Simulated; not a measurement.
**SiRu under changes of volume**

One of the cells (12.399 Å³/atom); the others are scaled copies at fixed shape and fractional positions:

```
Ru Si
1.0
     2.91612    0.00000    0.00000
     0.00000    2.91612    0.00000
     0.00000    0.00000    2.91612
Ru Si
1 1
Direct
  0.00000 0.00000 0.00000
  0.50000 0.50000 0.50000
```

The cell comes from a database or a generator and needn't be the stable form of this composition.

- Program: an electronic-structure code
- Functional: PBE
- Potentials or basis: all-electron LAPW, scalar-relativistic
- Cutoff: 271 eV (chosen from the basis error)
- Basis error allowed: 0.0005 eV/atom
- k mesh: 9 × 9 × 9
- Occupations: fermi-dirac, width 0.05 eV
- Spin: no spin polarisation

```csv
volume (Å³/atom),energy over the lowest point (meV/atom),pressure (GPa)
11.655,75.49,25.8
11.903,41.34,18.4
12.151,18.06,11.7
12.399,?,?
12.647,0.00,0.3
12.895,3.31,-4.5
13.143,13.70,-8.8
```

Problem. What does the run at 12.399 Å³/atom give?

Solution. Energy over the lowest point 4.61 meV/atom; pressure 5.7 GPa.

Worked out: A Birch-Murnaghan fit of order 3 (a polynomial in V^(-2/3)) to the other rows has its minimum at 12.66 Å³/atom with B0 = V·E''(V) = 259 GPa and B' = 4.4. It gives 4.63 meV/atom at 12.399 Å³/atom, against the run's 4.61, and -dE/dV = 5.7 GPa, against 5.7.

Energies are extrapolated to zero smearing.

Run times: 7 timed runs behind this (PBE single point; inputs of 2 atoms) needed 6.5 to 6.6 s of wall time each (median 6.6 s), on one thread of Arm Neoverse V1. Launch command: `dft run input.yaml --threads 1 --pin off --max-ram 3072MiB --backend cpu --events-out ev --progress --plain --runs-dir out`. The hosts were shared, so the times are rough. The program was a development build.
